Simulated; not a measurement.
Zr2Ni under changes of volume

One of the cells (18.468 Å³/atom); the others are scaled copies at fixed shape and fractional positions:

```
Zr Ni
1.0
    -3.24375    3.24375    2.63280
     3.24375   -3.24375    2.63280
     3.24375    3.24375   -2.63280
Zr Ni
4 2
Direct
  0.33590 0.16410 0.50000
  0.83590 0.33590 0.17180
  0.66410 0.83590 0.50000
  0.16410 0.66410 0.82820
  0.25000 0.25000 0.00000
  0.75000 0.75000 0.00000
```

- Program: an electronic-structure code
- Functional: PBE
- Potentials or basis: built-in PAW
- Cutoff: 420 eV (not typed: the program's choice for these potentials)
- k mesh: 7 × 7 × 7
- Occupations: fermi-dirac, width 0.05 eV
- Spin: collinear spin, ferromagnetic start
- Starting moments: [0.0, 0.0, 0.0, 0.0, 1.0, 1.0] μB

```tsv
volume (Å³/atom)	energy over the lowest point (meV/atom)	pressure (GPa)	largest force (eV/Å)
17.360	?	?	?
17.729	12.23	5.5	0.126
18.099	3.02	2.6	0.085
18.468	0.00	0.1	0.049
18.837	2.61	-2.2	0.017
19.207	10.32	-4.3	0.012
19.576	22.68	-6.3	0.038
```

Problem. What does the run at 17.360 Å³/atom give?

Solution. Energy over the lowest point 28.26 meV/atom; pressure 8.6 GPa; largest force 0.171 eV/Å.

Worked out: A Birch-Murnaghan fit of order 3 (a polynomial in V^(-2/3)) to the other rows has its minimum at 18.48 Å³/atom with B0 = V·E''(V) = 122 GPa and B' = 3.7 at fixed shape and positions, which overstates the stiffness. It gives 28.21 meV/atom at 17.360 Å³/atom, against the run's 28.26, and -dE/dV = 8.5 GPa, against 8.6.

Energies are extrapolated to zero smearing.

Caveats: the starting moments weren't kept.

Run times: 7 timed runs behind this (PBE single point; inputs of 6 atoms) needed 11 to 16 s of wall time each (median 13 s), on 2 threads of Intel Xeon Platinum 8581C (Emerald Rapids). Launch command: `dft run input.yaml --threads 2 --pin off --max-ram 5120MiB --backend cpu --events-out ev --progress --plain --runs-dir out`. The hosts were shared with other jobs. The program was a development build.
